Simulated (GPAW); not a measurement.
# TaSe2 (P-3m1) in GPAW: settings compared, part 2 of 2

GPAW 26.7.0. Earlier steps stand in the parts before.

## Step 3: Single point, PBE

run.py reads:

```python
from ase.dft.bandgap import bandgap
from ase.io import read, write
from ase.units import GPa
from gpaw import GPAW, PW

atoms = read('POSCAR')

calc = GPAW(mode=PW(600),
            xc='PBE',
            kpts={'size': (9, 9, 4), 'gamma': True},
            occupations={'name': 'methfessel-paxton', 'order': 0, 'width': 0.028999999999999998},
            nbands=25,
            convergence={'density': 1e-05, 'energy': 1e-05},
            maxiter=150,
            txt='gpaw.txt')
atoms.calc = calc
energy = atoms.get_potential_energy()
forces = atoms.get_forces()
stress = atoms.get_stress()
calc.write('gs.gpw')
write('result.traj', atoms)
print(f'Energy: {energy:.6f} eV')
print('Forces (eV/A):')
print(forces.round(4))
print('Stress (GPa):', (stress / GPa).round(3))
print('Fermi level:', round(calc.get_fermi_level(), 4), 'eV')
print(f'Gap: {bandgap(calc)[0]:.4f} eV, direct: {bandgap(calc, direct=True)[0]:.4f} eV')
```

POSCAR reads:

```
TaSe2
1.0
    3.5098476785      0.0000000000      0.0000000000
   -1.7549238393      3.0396172530      0.0000000000
    0.0000000000      0.0000000000      6.5995988500
Ta Se
1 2
Direct
    0.0000000000      0.0000000000      0.0000000000
    0.3333333333      0.6666666667      0.2466072700
    0.6666666667      0.3333333333      0.7533927300
```

Potentials or basis: GPAW PAW data sets (gpaw-data 1.2.1), pw.

Started as:

```sh
> OMP_NUM_THREADS=1 python run.py
```

It converged, with:

```
Free energy            : -19.2295 eV
Pressure               : 1.4 GPa
Largest force          : 0.338 eV/Å
Band gap on the k mesh : none (metal or under the smearing width)
```

Forces in eV/Å, atoms in the order of the input:
```
Ta   0.000  0.000  0.000
Se   0.000  0.000  0.338
Se   0.000  0.000 -0.338
```

Stress tensor (GPa, compression positive):
```
0.65 0.00 0.00
0.00 0.65 0.00
0.00 0.00 2.86
```

Levels at points of the mesh, in eV from the Fermi level:
| k point | band 9 | band 10 | band 11 | band 12 | band 13 | band 14 | band 15 | band 16 | band 17 | band 18 |
| --- | --- | --- | --- | --- | --- | --- | --- | --- | --- | --- |
| (0.00, 0.00, 0.00) | -3.21 | -1.31 | -0.13 | -0.13 | -0.03 | 0.16 | 0.16 | 3.89 | 3.89 | 4.28 |
| (0.00, 0.00, 0.50) | -3.19 | -3.16 | -0.22 | -0.22 | 0.15 | 0.15 | 0.72 | 4.11 | 4.11 | 5.36 |

Caveat: this functional lacks dispersion, which binds the layers, so the pressure and a relaxed spacing across them are unreliable.

## Step 4: Single point, PBE

run.py: that of step 3 with these lines changed.

```diff
@@ -10,3 +10,3 @@
             kpts={'size': (9, 9, 4), 'gamma': True},
-            occupations={'name': 'methfessel-paxton', 'order': 0, 'width': 0.028999999999999998},
+            occupations={'name': 'methfessel-paxton', 'order': 0, 'width': 0.03},
             nbands=25,
```

POSCAR is that of step 3.

Potentials or basis: GPAW PAW data sets (gpaw-data 1.2.1), pw.

Started as:

```sh
> OMP_NUM_THREADS=1 python run.py
```

gpaw.txt:

```text
__  _  _
 | _ |_)|_||  |
 |__||  | ||/\| - 26.7.0

Input parameters:
  mode=PW(ecut=600.0),
  convergence={'density': 1e-05, 'energy': 1e-05},
  kpts=MonkhorstPack(size=(9, 9, 4), gamma=True),
  maxiter=150,
  nbands=25,
  occupations=Occupations(name='methfessel-paxton', order=0, width=0.03),
  xc=XC(name='PBE')

Diagonalizing LCAO Hamiltonian
Converting LCAO to pw mode

            Se

         Se

       Ta

Atoms  # Å, Bohr magnetons
|   | symbol |         x |        y |        z |    initial magnetic moments |
|---|--------|-----------|----------|----------|-----------------------------|
| 0 |     Ta |  0.000000 | 0.000000 | 0.000000 | ( 0.0000,  0.0000,  0.0000) |
| 1 |     Se | -0.000000 | 2.026412 | 1.627509 | ( 0.0000,  0.0000,  0.0000) |
| 2 |     Se |  1.754924 | 1.013206 | 4.972090 | ( 0.0000,  0.0000,  0.0000) |

Unit cell  # Å
| periodic |         x |        y |        z |  lengths |     angles |
|----------|-----------|----------|----------|----------|------------|
|      yes |  3.509848 | 0.000000 | 0.000000 | 3.509848 |  90.000000 |
|      yes | -1.754924 | 3.039617 | 0.000000 | 3.509848 |  90.000000 |
|      yes |  0.000000 | 0.000000 | 6.599599 | 6.599599 | 120.000000 |

Number of symmetries: 12
Symmetry operations  # r_c * U_cc + t_c -> r_c
|    | kind |            matrix            |
|----|------|------------------------------|
|  0 |  σ   |  1, 1, 0,  0,-1, 0,  0, 0, 1 |
|  1 |  S6  |  1, 1, 0, -1, 0, 0,  0, 0,-1 |
|  2 |  E   |  1, 0, 0,  0, 1, 0,  0, 0, 1 |
|  3 |  C2  |  1, 0, 0, -1,-1, 0,  0, 0,-1 |
|  4 |  C2  |  0, 1, 0,  1, 0, 0,  0, 0,-1 |
|  5 |  C3  |  0, 1, 0, -1,-1, 0,  0, 0, 1 |
|  6 |  S6  |  0,-1, 0,  1, 1, 0,  0, 0,-1 |
|  7 |  σ   |  0,-1, 0, -1, 0, 0,  0, 0, 1 |
[... 137 lines left out ...]
SCF iterations
|iter     | |      energy | eigst |  dens |
|---------|-|-------------|-------|-------|
|iter:   1| |  -19.540361 | -0.04 |       |
|iter:   2| |  -19.464982 | -2.33 | -1.17 |
|iter:   3| |  -19.245593 | -1.94 | -1.21 |
|iter:   4| |  -19.233316 | -2.73 | -1.62 |
|iter:   5| |  -19.229567 | -3.63 | -1.95 |
|iter:   6| |  -19.228626 | -4.01 | -2.21 |
|iter:   7| |  -19.228648 | -5.45 | -3.14 |
|iter:   8| |  -19.228650c| -6.95 | -3.82 |
|iter:   9| |  -19.228650c| -7.94c| -4.36 |
|iter:  10| |  -19.228650c| -8.62c| -5.23c|

Converged in 10 steps
Energy contributions relative to reference atoms: (reference = -556379.505662)

Energy contributions:
  Kinetic:          23.090340
  Coulomb:         -24.347823
  Zero:             -0.259172
  External:          0.000000
  Xc:              -17.711109
  Entropy:          -0.001772
  Spinorbit:         0.000000
  ----------------------------
  Free energy:     -19.229536
  Extrapolated:    -19.228650

dipole moment: (-6.298727, -10.909715, -23.687109)  # |e|*Ang

Fermi level: 7.092
Eigenvalues  # (at kpt = [0.000, 0.000, 0.000])
| band index |      eig [eV] | occ [0-2] |
|------------|---------------|-----------|
|          0 |       -61.600 |     2.000 |
|        ... |               |           |
|          5 |        -6.183 |     2.000 |
|          6 |         0.776 |     2.000 |
|          7 |         3.879 |     2.000 |
|          8 |         3.879 |     2.000 |
|          9 |         5.784 |     2.000 |
|         10 |         6.963 |     2.000 |
[... 8 lines left out ...]
|         19 |        16.227 |     0.000 |
|         20 |        16.227 |     0.000 |
|        ... |               |           |
|         24 |        20.328 |     0.000 |

No gap
No difference between direct/indirect transitions

Forces  # eV/Ang
|        x |        y |        z |
|----------|----------|----------|
|  0.00000 |  0.00000 |  0.00000 |  # Ta   0
|  0.00000 |  0.00000 |  0.33809 |  # Se   1
| -0.00000 | -0.00000 | -0.33809 |  # Se   2

Stress tensor  # eV/Ang^3
|         x |         y |         z |
|-----------|-----------|-----------|
| -0.004055 | -0.000000 |  0.000000 |
| -0.000000 | -0.004055 | -0.000000 |
|  0.000000 | -0.000000 | -0.017834 |

# Writing to gs.gpw (mode='')
```

stdout:

```text
Energy: -19.228650 eV
Forces (eV/A):
[[ 0.      0.      0.    ]
 [ 0.      0.      0.3381]
 [-0.     -0.     -0.3381]]
Stress (GPa): [-0.65  -0.65  -2.857 -0.     0.    -0.   ]
Fermi level: 7.092 eV
Gap: 0.0000 eV, direct: 0.0000 eV
```

What came out:

```yaml
Free_energy: -19.2295 eV
Pressure: 1.4 GPa
Largest_force: 0.338 eV/Å
Band_gap_on_the_k_mesh: none (metal or under the smearing width)
```

Forces on the atoms (eV/Å):
```
Ta   0.000  0.000  0.000
Se   0.000  0.000  0.338
Se   0.000  0.000 -0.338
```

Caveat: this functional lacks dispersion, which binds the layers, so the pressure and a relaxed spacing across them are unreliable. The run has no spin-orbit coupling, so splittings on Ta are missing.

## Step 5: Single point, LDA

run.py: that of step 4 with these lines changed.

```diff
@@ -1,3 +1,4 @@
+from ase import Atoms
 from ase.dft.bandgap import bandgap
-from ase.io import read, write
+from ase.io import write
 from ase.units import GPa
@@ -5,8 +6,15 @@
 
-atoms = read('POSCAR')
+atoms = Atoms(['Ta', 'Se', 'Se'],
+              cell=[[3.5098476785, 0.0, 0.0],
+                    [-1.7549238393, 3.039617253, 0.0],
+                    [0.0, 0.0, 6.59959885]],
+              scaled_positions=[[0.0, 0.0, 0.0],
+                                [0.3333333333, 0.6666666667, 0.24660727],
+                                [0.6666666667, 0.3333333333, 0.75339273]],
+              pbc=True)
 
 calc = GPAW(mode=PW(600),
-            xc='PBE',
+            xc='LDA',
             kpts={'size': (9, 9, 4), 'gamma': True},
-            occupations={'name': 'methfessel-paxton', 'order': 0, 'width': 0.03},
+            occupations={'name': 'methfessel-paxton', 'order': 0, 'width': 0.1},
             nbands=25,
```

Potentials or basis: the program's PAW data sets (release 1.2.1) made for this functional, pw.

Started as:

```sh
> OMP_NUM_THREADS=1 python run.py
```

It converged, with:

* Free energy: -21.6088 eV
* Pressure: -5.1 GPa
* Largest force: 0.203 eV/Å
* Band gap on the k mesh: none (metal or under the smearing width)

Forces in eV/Å, atoms in the order of the input:
```
Ta   0.000  0.000  0.000
Se   0.000  0.000 -0.203
Se   0.000  0.000  0.203
```

Stress tensor (GPa, compression positive):
```
-5.75  0.00  0.00
 0.00 -5.75  0.00
 0.00  0.00 -3.64
```

Levels at points of the mesh, in eV from the Fermi level:
| k point | band 9 | band 10 | band 11 | band 12 | band 13 | band 14 | band 15 | band 16 | band 17 | band 18 |
| --- | --- | --- | --- | --- | --- | --- | --- | --- | --- | --- |
| (0.00, 0.00, 0.00) | -3.19 | -1.25 | -0.09 | -0.09 | -0.07 | 0.14 | 0.14 | 3.89 | 3.89 | 4.06 |
| (0.00, 0.00, 0.50) | -3.17 | -3.17 | -0.18 | -0.18 | 0.13 | 0.13 | 0.70 | 4.11 | 4.11 | 5.38 |

Spin-orbit coupling is left out, which matters for the levels of Ta.

## Step 6: Overview

| task | level | potentials or basis | cell | smearing | eigensolver | optimizer | fmax | max steps | target pressure | gap on the mesh (eV) | pressure (GPa) | largest force (eV/Å) |
| --- | --- | --- | --- | --- | --- | --- | --- | --- | --- | --- | --- | --- |
| relaxation of cell and atoms | BLYP+D4 | PAW data sets generated in the run's folder for this functional, pw | relaxed to -2 GPa | fermi-dirac 0.05 eV | davidson | FIRE | 0.05 eV/Å | 100 | -2 GPa | none | -2.2 | 0.05 |
| single point | PBE | GPAW PAW data sets (gpaw-data 1.2.1), pw | as given | gaussian 0.029 eV | - | - | - | - | - | none | 1.4 | 0.34 |
| single point | PBE | GPAW PAW data sets (gpaw-data 1.2.1), pw | as given | gaussian 0.03 eV | - | - | - | - | - | none | 1.4 | 0.34 |
| single point | LDA | the program's PAW data sets (release 1.2.1) made for this functional, pw | as given | gaussian 0.1 eV | - | - | - | - | - | none | -5.1 | 0.20 |

Alike in all rows: no spin polarisation; k mesh 9 × 9 × 4; cutoff (eV) 600.

Caveats: this functional lacks dispersion, which binds the layers, so the pressure and a relaxed spacing across them are unreliable (some runs); the real-space grid changes only in steps as the cell moves (some runs).

Absolute energies hang on the potentials; compare differences alone.
